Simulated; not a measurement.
The system is PtRh.

```xyz
2
Lattice="1.3703 0.7911 4.4762 -1.3703 0.7911 4.4762 0.0000 -1.5822 4.4762" Properties=species:S:1:pos:R:3 pbc="T T T"
Pt    0.0000    0.0000    0.0000
Rh    0.0000    0.0000    6.7144
```

The cell comes from a database or a generator and needn't be the stable form of this composition.

* Program: an electronic-structure code
* Task: relaxation of cell and atoms
* Functional: HF
* Potentials or basis: built-in PAW
* Cutoff: 420 eV (not typed: the program's choice for these potentials)
* k mesh: 6 × 6 × 6
* Occupations: fermi-dirac, width 0.05 eV
* Spin: no spin polarisation

At the start: volume 14.56 Å³/atom.

How do energy, volume and symmetry change on relaxing?

It ends after 6 steps and the volume is 15.58 Å³/atom (+7.0 %); space group R-3m (No. 166, to 0.05 Å).

The path:
```tsv
step	energy change (eV)	largest force (eV/Å)	volume (Å³)
1	0.0000	0.0000	29.11
2	-0.0009	0.0000	33.44
3	-0.0985	0.0000	31.48
4	-0.1012	0.0000	31.16
5	-0.1012	0.0000	31.15
6	-0.1040	0.0000	31.15
```

Final structure:
```
CELL_PARAMETERS angstrom
1.40364 0.81039 4.56462
-1.40364 0.81039 4.56462
0.00000 -1.62079 4.56462
ATOMIC_POSITIONS crystal
Pt 0.00000 0.00000 0.00000
Rh 0.50000 0.50000 0.50000
```

Caveat: the k mesh is coarse (spacing up to 0.45 Å⁻¹), so the values aren't converged, least of all with exact exchange; the plane-wave basis is chosen anew once the cell has moved, so the energies of steps on either side of that aren't comparable; the PAW data sets come from PBE, with cores solved anew for the run's functional, which leaves a small shift of forces and pressure.

The HF cell relaxation behind this (2 atoms in its input) took 4.7 min of wall time on one NVIDIA H100 GPU, with 2 threads of AMD EPYC 7R13 (Zen 3). The host was shared, so the time is rough. The program was a development build.
